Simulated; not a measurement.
Crystal: AlAs.

```
As Al
1.0
     0.00000    2.83040    2.83040
     2.83040    0.00000    2.83040
     2.83040    2.83040    0.00000
As Al
1 1
Direct
  0.75000 0.75000 0.75000
  0.00000 0.00000 0.00000
```

Below is the output of the program for this cell. Logs are shortened: lines on timing, memory, paths and dates and some standing lists are left out, and cuts for length are marked.

```text
Warning: RAYON_NUM_THREADS=2 ignored (pool sized by the plan → 2); use --threads N
Engine: dft, x86_64-unknown-linux-gnu
Pseudopotentials: kind: paw
Pseudopotential: As, paw, valence charge 15, recommended cutoff 420 eV (normal), As.paw
Pseudopotential: Al, paw, valence charge 3, recommended cutoff 420 eV (normal), Al.paw
Functional definition: SPW92
  exchange = slater_x
  correlation = pw_c
Crystal: 2 atoms, lattice volume = 45.350 Å³
Basis set: ecut = 420 eV, 893 PW (Γ), exchange–correlation on 54×54×54 points (8 copies of the dense FFT grid, shifted against one another)
Bands: 13, of which v1, the nominal top of the filled ones, is band 9 counted from 1 (8 counted from 0)
Symmetry: 24 space group operations
k-points: 95 of 512 (irreducible under 4 space group operations, time reversal used)
Non-local potential: As, projectors of the file, l = 0: 2, l = 1: 2, l = 2: 3, l = 3: 1
Non-local potential: Al, projectors of the file, l = 0: 2, l = 1: 2, l = 2: 1
PAW form: soft (Blöchl's): semilocal exchange-correlation on the pseudo side does not see the compensation charge
PAW frozen core: As, regenerated for the run's functional, and the local potential with it (the file was generated under x = pbe(κ = 0.804, μ = 0.2195149727645171), c = pbe(β = 0.06672455060314922))
PAW frozen core: Al, regenerated for the run's functional, and the local potential with it (the file was generated under x = pbe(κ = 0.804, μ = 0.2195149727645171), c = pbe(β = 0.06672455060314922))
PAW one-centre angular grid: As, 590 points (default); XC on 64 Gauss nodes
PAW one-centre angular grid: Al, 110 points (default); XC on 64 Gauss nodes
Initial density: superposition of atomic densities (neutral atoms: chi_scale 0, normalization atom), corrected by the library's trained network
Initial wavefunctions: pseudopotential atomic-orbital guess
Functional: x = slater, c = lda
SCF iter   1: F=—  HF=-5287.488237 eV  |F-HF|=—  |Δ(HF+E_count)|=         —  Δρ=3.99e-3  dr2=3.98e-3  ethr=1.77e-3  ⟨swp⟩=4.9  Hψ=6396  notcnv=0  defer=173
preconditioner: auto → none  [insulator: Δε(μ)=1.341 eV  Ē_g=9.857 eV  n_scr=14 (ndim 8)  ℏωp=15.6 eV  f_vac=0.006  ε∞_Penn≈3.5]
SCF iter   2: F=—  HF=-5287.487133 eV  |F-HF|=—  |Δ(HF+E_count)|=   1.10e-3  Δρ=2.01e-3  dr2=8.76e-4  ethr=2.21e-5  ⟨swp⟩=2.0  Hψ=2255  notcnv=0  defer=180
SCF iter   3: F=—  HF=-5287.487027 eV  |F-HF|=—  |Δ(HF+E_count)|=   1.07e-4  Δρ=2.10e-4  dr2=3.16e-5  ethr=4.87e-6  ⟨swp⟩=1.5  Hψ=1283  notcnv=0  defer=162
SCF iter   4: F=—  HF=-5287.487019 eV  |F-HF|=—  |Δ(HF+E_count)|=   8.09e-6  Δρ=3.02e-5  dr2=3.09e-7  ethr=1.76e-7  ⟨swp⟩=2.0  Hψ=1526  notcnv=0  defer=1
SCF iter   5: F=—  HF=-5287.487018 eV  |F-HF|=—  |Δ(HF+E_count)|=   3.83e-7  Δρ=1.01e-5  dr2=5.30e-8  ethr=1.72e-9  ⟨swp⟩=2.0  Hψ=2090  notcnv=0
SCF iter   6: F=—  HF=-5287.487018 eV  |F-HF|=—  |Δ(HF+E_count)|=   1.09e-7  Δρ=3.03e-6  dr2=5.06e-9  ethr=2.94e-10  ⟨swp⟩=2.0  Hψ=2090  notcnv=0
[... 16 lines left out ...]
SCF 1 converged in 4 iterations: F = -5287.487190 eV  dr2 = 1.73e-10
DFPT response loops at Γ: mixed as the last ones told, above
SCF converged after 8 iterations
Free energy (F): -5287.487018 eV
Harris-Foulkes:  -5287.487018 eV  (|F-HF|=1.82e-12)
Internal energy: -5287.487018 eV  (E = F + TS)
E sigma→0 (E₀):  -5287.487018 eV
Fermi energy:    6.121055 eV
--- Per-component energies (eV) ---
  E_band       = -272.472243
  E_kinetic    = 127.312671
  E_local      = -2122.492552  (includes V_loc(G=0)·N_el)
  E_nonlocal   = -654.137219
  E_hartree    = 1131.879989
  E_xc         = -118.391805
  E_vxc        = -109.049689  (∫ρ·V_xc dr)
  E_paw        = -2197.452994  (= ΣΔE_a)
  E_vpaw       = 222.134581  (= ΣTr[D̂ρ^β])
  E_aug_tail   = 0.000005  (compensation charges beyond the density's cutoff)
  E_ewald      = -1456.336059
  E_core_change = 2.130947  (= ΣΔE_core)
  E_smearing   = -0.000000  (= −TS)
  E_closure    = 0.000000  (closes the sum)
  Σ components = -5287.487018   (vs F -5287.487018, Δ=0.00e0)
--- Band table (eV; the first three rows and the last of 95) ---
  k-point 0: bands = ["-28.4003", "-28.4003", "-28.4003", "-28.3893", "-28.3893", "-5.7886", "6.1211", "6.1211", "6.1211", "7.9698", "10.3880", "10.3880", "10.3880"]
  k-point 1: bands = ["-28.4002", "-28.4001", "-28.4001", "-28.3893", "-28.3893", "-5.6368", "4.6626", "5.9610", "5.9610", "8.7675", "10.6676", "10.6676", "10.7498"]
  k-point 2: bands = ["-28.4001", "-28.3998", "-28.3998", "-28.3893", "-28.3893", "-5.2160", "2.7078", "5.6453", "5.6453", "8.6149", "11.0057", "11.0057", "12.4442"]
  k-point 94: bands = ["-28.4000", "-28.3995", "-28.3984", "-28.3895", "-28.3888", "-3.8134", "1.0324", "2.9322", "3.2926", "10.3746", "11.6912", "11.7440", "12.1071"]
--- Dielectric response (ions clamped): 3 representative field directions + reference, inside a basis on a mesh of 1000 k-points (Σ response iterations 15) ---
  ε∞ (high-frequency dielectric tensor):
        9.545719    -0.000000     0.000000
       -0.000000     9.545719     0.000000
        0.000000     0.000000     9.545719
  Born effective charges Z* (e; rows j = field, columns β = displacement):
    site 0:
        -2.16065    0.00000    0.00000
         0.00000   -2.16065   -0.00000
         0.00000   -0.00000   -2.16065
    site 1:
         2.16065   -0.00000   -0.00000
        -0.00000    2.16065    0.00000
        -0.00000    0.00000    2.16065
  Z* charge neutrality: 1.454e-5 e pre-enforcement
  solved inside a basis spanned on kpoints, on 10×10×10 k-points transformed towards the longest dipole: ε∞ is read to err by 2.7e-2, Z* by 1.6e-2 e (field_mesh: kpoints solves on kpoints); Z* is corrected for what the basis lacks
```

Question: What input gives this log?

Answer: Born charges and dielectric tensor with LDA, no spin polarisation. The files as run (others can give the same):

input.yaml
```yaml
crystal:
  lattice:
    - [0.0, 2.8304, 2.8304]
    - [2.8304, 0.0, 2.8304]
    - [2.8304, 2.8304, 0.0]
  atoms:
    - { symbol: As, position: [0.75, 0.75, 0.75] }
    - { symbol: Al, position: [0.0, 0.0, 0.0] }
hamiltonian:
  xc: lda
  pseudopotentials: { kind: paw }
kpoints:
  mp_grid: { grid: [8, 8, 8] }
scf:
  occupations: { method: fixed }
output:
  eigenvalues: true
dielectric:
  method: response
```

Potentials or basis: built-in PAW.
Launch:
```sh
$ dft run input.yaml --threads 2 --pin off --max-ram 5632MiB --backend cpu --events-out ev --progress --plain --runs-dir out
```

Cost: the run behind this (2 atoms in its input) needed 71 s of wall time on 2 threads of Intel Xeon at 2.5 GHz (Skylake/Cascade Lake), with a peak memory of 0.54 GiB. The host was shared with other jobs. The program was a development build.
